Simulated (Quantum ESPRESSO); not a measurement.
# AgBr (Fm-3m) in Quantum ESPRESSO: further runs

The runs below take AgBr through phonons, phonon dispersion, Wannier functions, with LDA.

Program: Quantum ESPRESSO 7.5. These are calculated values, not measurements. Logs are shortened: lines on timing, memory, paths and dates and some standing lists are left out, and cuts for length are marked.

**Experimental background.**

From a printed reference work, monograph, for a bulk crystal of AgBr: high-frequency dielectric constant 4.62.

How close the calculation comes is told below.

**1. The structure**

Symmetry: Fm-3m, No. 225, cubic system. Conventional cell: a = 5.740 Å, b = 5.740 Å, c = 5.740 Å, α = 90.00°, β = 90.00°, γ = 90.00°. Ag (site symmetry m-3m) has 6 Br at 2.87 Å as nearest neighbours. Around Br (site symmetry m-3m) lie 6 Ag at 2.87 Å.

**2. Phonons, LDA**

pw.in

```
&CONTROL
  calculation = 'scf'
  prefix = 'pwscf'
  outdir = './tmp'
  pseudo_dir = './pseudo'
  tprnfor = .true.
  tstress = .true.
  disk_io = 'low'
/
&SYSTEM
  ibrav = 0
  nat = 2
  ntyp = 2
  ecutwfc = 36
  ecutrho = 216
  nbnd = 15
  occupations = 'smearing'
  smearing = 'fd'
  degauss = 0.00367493
/
&ELECTRONS
  conv_thr = 4d-10
  electron_maxstep = 120
  mixing_beta = 0.5
/
ATOMIC_SPECIES
Ag   107.8682 Ag.LDA_PW-JTH.UPF
Br    79.9040 Br.LDA_PW-JTH.UPF
CELL_PARAMETERS angstrom
   0.0000000000    2.8701500000    2.8701500000
   2.8701500000    0.0000000000    2.8701500000
   2.8701500000    2.8701500000    0.0000000000
ATOMIC_POSITIONS crystal
Ag     0.0000000000    0.0000000000    0.0000000000
Br     0.5000000000    0.5000000000    0.5000000000
K_POINTS automatic
8 8 8 1 1 1
```

relax.in

```
&CONTROL
  calculation = 'vc-relax'
  prefix = 'pwscf'
  outdir = './tmp'
  pseudo_dir = './pseudo'
  tprnfor = .true.
  tstress = .true.
  disk_io = 'low'
  nstep = 40
  forc_conv_thr = 0.0001
  etot_conv_thr = 1d-06
/
&SYSTEM
  ibrav = 0
  nat = 2
  ntyp = 2
  ecutwfc = 36
  ecutrho = 216
  nbnd = 15
  occupations = 'smearing'
  smearing = 'fd'
  degauss = 0.00367493
/
&ELECTRONS
  conv_thr = 4d-10
  electron_maxstep = 120
  mixing_beta = 0.5
/
&IONS
  ion_dynamics = 'bfgs'
/
&CELL
  cell_dynamics = 'bfgs'
  press = 0
  press_conv_thr = 0.2
/
ATOMIC_SPECIES
Ag   107.8682 Ag.LDA_PW-JTH.UPF
Br    79.9040 Br.LDA_PW-JTH.UPF
CELL_PARAMETERS angstrom
   0.0000000000    2.8701500000    2.8701500000
   2.8701500000    0.0000000000    2.8701500000
   2.8701500000    2.8701500000    0.0000000000
ATOMIC_POSITIONS crystal
Ag     0.0000000000    0.0000000000    0.0000000000
Br     0.5000000000    0.5000000000    0.5000000000
K_POINTS automatic
8 8 8 1 1 1
```

scf2.in

```
&CONTROL
  calculation = 'scf'
  prefix = 'pwscf'
  outdir = './tmp'
  pseudo_dir = './pseudo'
  tprnfor = .true.
  tstress = .true.
  disk_io = 'low'
/
&SYSTEM
  ibrav = 0
  nat = 2
  ntyp = 2
  ecutwfc = 36
  ecutrho = 216
  nbnd = 15
  occupations = 'fixed'
/
&ELECTRONS
  conv_thr = 1d-13
  electron_maxstep = 120
  mixing_beta = 0.5
  startingpot = 'file'
  startingwfc = 'file'
/
ATOMIC_SPECIES
Ag   107.8682 Ag.LDA_PW-JTH.UPF
Br    79.9040 Br.LDA_PW-JTH.UPF
CELL_PARAMETERS angstrom
   0.0000000000    2.7927043910    2.7927043910
   2.7927043910    0.0000000000    2.7927043910
   2.7927043910    2.7927043910    0.0000000000
ATOMIC_POSITIONS crystal
Ag     0.0000000000    0.0000000000    0.0000000000
Br     0.5000000000    0.5000000000    0.5000000000
K_POINTS automatic
8 8 8 1 1 1
```

ph.in

```
phonons of AgBr
&INPUTPH
  prefix = 'pwscf'
  outdir = './tmp'
  tr2_ph = 1d-16
  fildyn = 'dyn'
  niter_ph = 60
  alpha_mix(1) = 0.7
  epsil = .true.
/
0.0000000000 0.0000000000 0.0000000000
```

dynmat.in

```
&INPUT
  fildyn = 'dyn'
  asr = 'crystal'
  lperm = .true.
  filout = 'dynmat.disp'
  fileig = 'dynmat.eig'
/
```

dynmat_lo.in

```
&INPUT
  fildyn = 'dyn'
  asr = 'crystal'
  filout = 'dynmat_lo.disp'
  fileig = 'dynmat_lo.eig'
  q(1) = 0
  q(2) = 0
  q(3) = 1
/
```

Potentials or basis: JTH 2.0 LDA.

Launch:

```
OMP_NUM_THREADS=1 pw.x -in pw.in > pw.out
OMP_NUM_THREADS=1 pw.x -in relax.in > relax.out
OMP_NUM_THREADS=1 pw.x -in scf2.in > scf2.out
OMP_NUM_THREADS=1 ph.x -in ph.in > ph.out
OMP_NUM_THREADS=1 dynmat.x -in dynmat.in > dynmat.out
OMP_NUM_THREADS=1 dynmat.x -in dynmat_lo.in > dynmat_lo.out
```

pw.out:

```text
This program is part of the open-source Quantum ESPRESSO suite
     for quantum simulation of materials; please cite
         "P. Giannozzi et al., J. Phys.:Condens. Matter 21 395502 (2009);
         "P. Giannozzi et al., J. Phys.:Condens. Matter 29 465901 (2017);
         "P. Giannozzi et al., J. Chem. Phys. 152 154105 (2020);
     in publications or presentations arising from this work. More details at

     file Ag.LDA_PW-JTH.UPF: wavefunction(s)  0S 5P 0P 4D 0D renormalized
     file Br.LDA_PW-JTH.UPF: wavefunction(s)  4S 0S 4P 0P renormalized
     Message from routine setup:
     using ibrav=0 with symmetry is DISCOURAGED, use correct ibrav instead

     G-vector sticks info
     --------------------
     sticks:   dense  smooth     PW     G-vecs:    dense   smooth      PW
     Sum         871     583    199                16961     9377    1759

     Using Slab Decomposition

     bravais-lattice index     =            0
     lattice parameter (alat)  =       7.6704  a.u.
     unit-cell volume          =     319.1100 (a.u.)^3
     number of atoms/cell      =            2
     number of atomic types    =            2
     number of electrons       =        18.00
     number of Kohn-Sham states=           15
     kinetic-energy cutoff     =      36.0000  Ry
     charge density cutoff     =     216.0000  Ry
     scf convergence threshold =      4.0E-10
     mixing beta               =       0.5000
     number of iterations used =            8  plain     mixing
     Exchange-correlation= SLA PW NOGX NOGC
                           (   1   4   0   0   0   0   0)

     celldm(1)=   7.670408  celldm(2)=   0.000000  celldm(3)=   0.000000
     celldm(4)=   0.000000  celldm(5)=   0.000000  celldm(6)=   0.000000

     crystal axes: (cart. coord. in units of alat)
               a(1) = (   0.000000   0.707107   0.707107 )
               a(2) = (   0.707107   0.000000   0.707107 )
               a(3) = (   0.707107   0.707107   0.000000 )

     reciprocal axes: (cart. coord. in units 2 pi/alat)
               b(1) = ( -0.707107  0.707107  0.707107 )
               b(2) = (  0.707107 -0.707107  0.707107 )
               b(3) = (  0.707107  0.707107 -0.707107 )

     PseudoPot. # 1 for Ag read from file:
     Ag.LDA_PW-JTH.UPF
     Pseudo is Projector augmented-wave + core cor, Zval = 11.0
     Generated using ATOMPAW code
     Shape of augmentation charge: BESSEL
     Using radial grid of 1085 points,  6 beta functions with:
                l(1) =   0
                l(2) =   0
                l(3) =   1
                l(4) =   1
                l(5) =   2
                l(6) =   2
     Q(r) pseudized with 0 coefficients

     PseudoPot. # 2 for Br read from file:
     Br.LDA_PW-JTH.UPF
     Pseudo is Projector augmented-wave + core cor, Zval =  7.0
     Generated using ATOMPAW code
     Shape of augmentation charge: BESSEL
     Using radial grid of 1062 points,  4 beta functions with:
                l(1) =   0
                l(2) =   0
                l(3) =   1
                l(4) =   1
     Q(r) pseudized with 0 coefficients

     atomic species   valence    mass     pseudopotential
     Ag               11.00   107.86820     Ag( 1.00)
     Br                7.00    79.90400     Br( 1.00)

     48 Sym. Ops., with inversion, found

   Cartesian axes

     site n.     atom                  positions (alat units)
         1        Ag     tau(   1) = (   0.0000000   0.0000000   0.0000000  )
         2        Br     tau(   2) = (   0.7071068   0.7071068   0.7071068  )

     number of k points=    60  Fermi-Dirac smearing, width (Ry)=  0.0037
                       cart. coord. in units 2pi/alat
        k(    1) = (   0.0441942   0.0441942   0.0441942), wk =   0.0078125
        k(    2) = (   0.1325825   0.1325825  -0.0441942), wk =   0.0234375
        k(    3) = (   0.2209709   0.2209709  -0.1325825), wk =   0.0234375
        k(    4) = (   0.3093592   0.3093592  -0.2209709), wk =   0.0234375
        k(    5) = (  -0.3093592  -0.3093592   0.3977476), wk =   0.0234375
        k(    6) = (  -0.2209709  -0.2209709   0.3093592), wk =   0.0234375
[... 52 lines left out ...]
        k(   59) = (   0.3093592   0.3093592   0.3093592), wk =   0.0078125
        k(   60) = (  -0.3093592  -0.3093592   0.9280777), wk =   0.0234375

     Dense  grid:    16961 G-vectors     FFT dimensions: (  36,  36,  36)

     Smooth grid:     9377 G-vectors     FFT dimensions: (  30,  30,  30)

     Check: negative core charge=   -0.000003

     Initial potential from superposition of free atoms

     starting charge      17.9997, renormalised to      18.0000
     Starting wfcs are   26 randomized atomic wfcs

     Self-consistent Calculation

     iteration #  1     ecut=    36.00 Ry     beta= 0.50
     Davidson diagonalization with overlap
     ethr =  1.00E-02,  avg # of iterations =  5.6

     Threshold (ethr) on eigenvalues was too large:
     Diagonalizing with lowered threshold

     Davidson diagonalization with overlap
     ethr =  1.18E-04,  avg # of iterations =  4.1

     negative rho (up, down):  9.124E-06 0.000E+00

     total energy              =    -543.23592212 Ry
     estimated scf accuracy    <       0.02121172 Ry

     iteration #  2     ecut=    36.00 Ry     beta= 0.50
     Davidson diagonalization with overlap
     ethr =  1.18E-04,  avg # of iterations =  2.2

     negative rho (up, down):  8.120E-06 0.000E+00

     total energy              =    -543.24162872 Ry
     estimated scf accuracy    <       0.00293448 Ry

     iteration #  3     ecut=    36.00 Ry     beta= 0.50
     Davidson diagonalization with overlap
     ethr =  1.63E-05,  avg # of iterations =  3.0

     negative rho (up, down):  8.792E-06 0.000E+00

     total energy              =    -543.24223950 Ry
     estimated scf accuracy    <       0.00027442 Ry

     iteration #  4     ecut=    36.00 Ry     beta= 0.50
     Davidson diagonalization with overlap
     ethr =  1.52E-06,  avg # of iterations =  3.5
[... 19 lines left out ...]
     negative rho (up, down):  6.283E-06 0.000E+00

     total energy              =    -543.24225564 Ry
     estimated scf accuracy    <       0.00000003 Ry

     iteration #  7     ecut=    36.00 Ry     beta= 0.50
     Davidson diagonalization with overlap
     ethr =  1.59E-10,  avg # of iterations =  2.0

     negative rho (up, down):  6.294E-06 0.000E+00

     total energy              =    -543.24225564 Ry
     estimated scf accuracy    <          4.2E-10 Ry

     iteration #  8     ecut=    36.00 Ry     beta= 0.50
     Davidson diagonalization with overlap
     ethr =  2.35E-12,  avg # of iterations =  2.0

     negative rho (up, down):  6.301E-06 0.000E+00

     End of self-consistent calculation

          k = 0.0442 0.0442 0.0442 (  1191 PWs)   bands (ev):

    -8.6895   3.4490   3.4490   3.5134   3.5912   3.5912   4.3359   4.6557
     4.6557   7.0856  15.7512  16.2487  16.2487  17.6010  17.6010

          k = 0.1326 0.1326-0.0442 (  1174 PWs)   bands (ev):

    -8.6104   2.8919   2.9716   3.2905   3.6283   3.6628   4.1589   4.7727
     5.3162   8.1095  14.5995  15.1837  15.6896  16.6608  17.8569

          k = 0.2210 0.2210-0.1326 (  1168 PWs)   bands (ev):

    -8.4503   2.0020   2.5318   2.7318   3.7341   3.7762   4.1077   5.4228
     5.9849   9.4181  13.1458  14.1824  14.2528  17.4561  17.7619

          k = 0.3094 0.3094-0.2210 (  1164 PWs)   bands (ev):

    -8.2971   1.3144   2.2731   2.3495   3.8482   3.8730   4.1972   5.9944
     6.3819  10.0691  12.3967  13.2870  13.6813  18.0807  18.6786

          k =-0.3094-0.3094 0.3977 (  1170 PWs)   bands (ev):

    -8.2493   1.1251   2.2202   2.2393   3.8852   3.9007   4.2324   6.2975
     6.3457  10.1230  12.1831  13.1739  13.5717  18.4289  19.7726

          k =-0.2210-0.2210 0.3094 (  1162 PWs)   bands (ev):

    -8.3410   1.5010   2.3504   2.4405   3.8013   3.8561   4.1657   5.9223
     6.1770   9.9487  12.4634  13.6771  13.8019  17.6235  18.5698
[... 86 lines left out ...]
          k = 0.0442-0.4861 0.5745 (  1159 PWs)   bands (ev):

    -8.1991   2.0970   2.2919   2.5915   3.7571   3.9548   4.1554   4.4159
     5.1499   9.3228  13.0877  14.4007  15.0925  17.3666  19.6111

          k = 0.1326-0.3977 0.4861 (  1161 PWs)   bands (ev):

    -8.2183   1.5369   2.3159   2.3389   3.8451   3.9023   4.1939   5.0514
     5.8885  10.5357  11.7283  14.1161  14.1687  18.3077  18.9518

          k = 0.2210-0.3094 0.3977 (  1164 PWs)   bands (ev):

    -8.2588   1.2568   2.2397   2.3156   3.8543   3.8985   4.2142   5.8945
     6.2899  10.4254  11.7592  13.4304  13.8937  18.2392  19.3030

          k =-0.6629 0.0442 0.0442 (  1160 PWs)   bands (ev):

    -8.2210   2.0798   3.1653   3.3211   3.5710   3.9518   4.0336   4.0892
     4.1930   7.9265  13.3919  15.1421  17.0255  17.1372  21.3369

          k =-0.5745 0.1326-0.0442 (  1166 PWs)   bands (ev):

    -8.2388   1.9287   2.7994   2.9724   3.6685   3.9344   4.1418   4.3607
     4.7615   8.6311  13.4374  14.2459  16.0495  17.1402  20.9973

          k =-0.4861 0.2210-0.1326 (  1161 PWs)   bands (ev):

    -8.2547   1.6333   2.3626   2.5794   3.7375   3.9243   4.1837   5.1107
     5.5796   9.9649  12.1851  14.0339  14.6826  17.4335  20.3811

          k =-0.4861 0.0442 0.0442 (  1165 PWs)   bands (ev):

    -8.3082   1.7924   3.1646   3.2348   3.4885   3.8001   4.2693   4.4401
     4.7190   8.8206  13.5932  13.7787  16.1825  16.4419  20.8640

          k =-0.3977 0.1326-0.0442 (  1163 PWs)   bands (ev):

    -8.3662   1.7751   2.7928   3.0084   3.6219   3.8311   4.2678   4.6678
     5.4144   9.7294  12.6137  13.8130  15.3457  16.4647  20.2407

          k =-0.3094 0.0442 0.0442 (  1167 PWs)   bands (ev):

    -8.4836   2.0390   3.2236   3.2390   3.5264   3.7036   4.3665   4.6826
     5.0126   9.4384  13.0428  14.2631  15.5914  15.8882  19.7205

          k = 0.1326 0.1326 0.1326 (  1173 PWs)   bands (ev):

    -8.5739   2.7357   2.9221   2.9221   3.6742   3.6742   4.0443   5.3165
     5.3165   8.4159  14.0850  15.2185  15.2185  17.4195  17.4370

          k = 0.2210 0.2210 0.0442 (  1167 PWs)   bands (ev):

    -8.4788   2.1422   2.5665   3.0254   3.6935   3.7701   4.2108   4.7997
     5.9860   9.3736  13.3877  14.0695  14.4599  16.8893  18.6858

          k = 0.3094 0.3094-0.0442 (  1166 PWs)   bands (ev):

    -8.3404   1.6512   2.3319   2.7527   3.7741   3.8581   4.2802   4.7369
     6.3494  10.5903  12.0402  13.6992  13.7962  17.3858  19.7140

          k =-0.3094-0.3094 0.5745 (  1161 PWs)   bands (ev):

    -8.2394   1.4177   2.2738   2.3732   3.8725   3.8729   4.2123   5.1761
     6.2272  10.9170  11.3926  13.7048  14.0272  18.5910  19.0559

          k =-0.2210-0.2210 0.4861 (  1161 PWs)   bands (ev):
[... 99 lines left out ...]
          k =-0.1326-0.3094 0.7513 (  1168 PWs)   bands (ev):

    -8.1973   1.9266   2.3668   2.4331   3.8443   3.9331   4.1879   4.4339
     5.2960  10.0601  12.6362  14.0964  14.5123  18.1441  19.0365

          k =-0.8397 0.2210 0.2210 (  1164 PWs)   bands (ev):

    -8.2144   1.6716   2.2853   2.4358   3.7907   3.9276   4.1765   4.9678
     5.6467   9.9366  12.2771  14.2767  14.5327  17.6268  19.5293

          k = 0.3094 0.3094 0.3094 (  1164 PWs)   bands (ev):

    -8.2694   1.1549   2.2467   2.2467   3.8848   3.8848   4.2228   6.3796
     6.3796   9.9269  12.7905  13.1363  13.1363  18.2290  19.4810

          k =-0.3094-0.3094 0.9281 (  1163 PWs)   bands (ev):

    -8.2402   1.2350   2.2515   2.2622   3.8784   3.8936   4.2191   5.8179
     6.2872  10.5741  11.5781  13.3905  14.0043  18.6760  19.3093

     the Fermi energy is     6.7980 ev

!    total energy              =    -543.24225564 Ry
     total all-electron energy =      -543.242256 Ry
     estimated scf accuracy    <          1.0E-11 Ry
     smearing contrib. (-TS)   =      -0.00000153 Ry
     internal energy E=F+TS    =    -543.24225411 Ry

     The total energy is F=E-TS. E is the sum of the following terms:
     one-electron contribution =     -12.70536806 Ry
     hartree contribution      =      21.29153677 Ry
     xc contribution           =     -44.80969703 Ry
     ewald contribution        =     -87.32308207 Ry
     one-center paw contrib.   =    -419.69564373 Ry

     convergence has been achieved in   8 iterations

     negative rho (up, down):  6.301E-06 0.000E+00

     Forces acting on atoms (cartesian axes, Ry/au):

     atom    1 type  1   force =    -0.00000000   -0.00000000    0.00000000
     atom    2 type  2   force =     0.00000000    0.00000000    0.00000000

     Total force =     0.000000     Total SCF correction =     0.000000

     Computing stress (Cartesian axis) and pressure

     negative rho (up, down):  6.301E-06 0.000E+00
          total   stress  (Ry/bohr**3)                   (kbar)     P=      -41.98
  -0.00028537  -0.00000000   0.00000000          -41.98       -0.00        0.00
   0.00000000  -0.00028537  -0.00000000            0.00      -41.98       -0.00
   0.00000000   0.00000000  -0.00028537            0.00        0.00      -41.98

=------------------------------------------------------------------------------=
   JOB DONE.
=------------------------------------------------------------------------------=
```

It took 5.2 min on 1 thread of Arm Neoverse V2, shared host; peak memory 0.11 GiB.

What came out:

* Free energy: -7391.2405 eV
* Relaxed volume: 21.78 Å³/atom
* Relaxed cell: a = 3.949 Å, b = 3.949 Å, c = 3.949 Å, α = 60.00°, β = 60.00°, γ = 60.00°
* Space group after relaxing (to 0.05 Å): Fm-3m (No. 225)
* Pressure after relaxing: 0.0 GPa
* Electronic dielectric tensor (diagonal): 6.87
* Born charges (mean of the diagonal): Ag +1.51; Br -1.51 e
* Highest phonon frequency at Γ, LO-TO splitting left out: 97 cm⁻¹
* Static dielectric tensor (diagonal): 12.77

The path:
```csv
step,energy change (eV),largest force (eV/Å),pressure (GPa),volume (Å³)
1,0.0000,0.0000,-4.20,47.29
2,-0.0235,0.0000,-3.28,46.28
3,-0.0466,0.0000,-1.65,44.80
4,-0.0530,0.0000,0.25,43.39
5,-0.0532,0.0000,-0.02,43.57
6,-0.0532,0.0000,0.00,43.56
```

Final structure:
```
Ag Br
1.0
     0.00000    2.79270    2.79270
     2.79270    0.00000    2.79270
     2.79270    2.79270    0.00000
Ag Br
1 1
Direct
  0.00000 0.00000 0.00000
  0.50000 0.50000 0.50000
```

Phonon frequencies in cm⁻¹ (negative: imaginary):
```
              q point     frequencies
(0.000, 0.000, 0.000)  3 3 3 97 97 97
```

Electronic dielectric tensor:
```
6.87 0.00 0.00
0.00 6.87 0.00
0.00 0.00 6.87
```

Born effective charge tensors (e):
atom 1, Ag
```
1.51 0.00 0.00
0.00 1.51 0.00
0.00 0.00 1.51
```
atom 2, Br
```
-1.51  0.00  0.00
 0.00 -1.51  0.00
 0.00  0.00 -1.51
```

Optical modes at Γ, degenerate ones joined, polar ones without the macroscopic field:
| cm⁻¹ | components | symmetry | active in | IR intensity, summed ((D/Å)²/amu) |
| --- | --- | --- | --- | --- |
| 97 | 3 | T1u | IR | 3.43 |

Zone-centre frequencies without and with the macroscopic field along z (cm⁻¹):
```csv
,optical modes in rising order
without,97 97 97
with the field,97 97 133
```

Static dielectric tensor, electrons and zone-centre modes:
```
12.77  0.00  0.00
 0.00 12.77  0.00
 0.00  0.00 12.77
```

Caveat: the cutoff is low for these files, which shifts pressure and relaxed volume.

(Continued in part 2 of 3.)
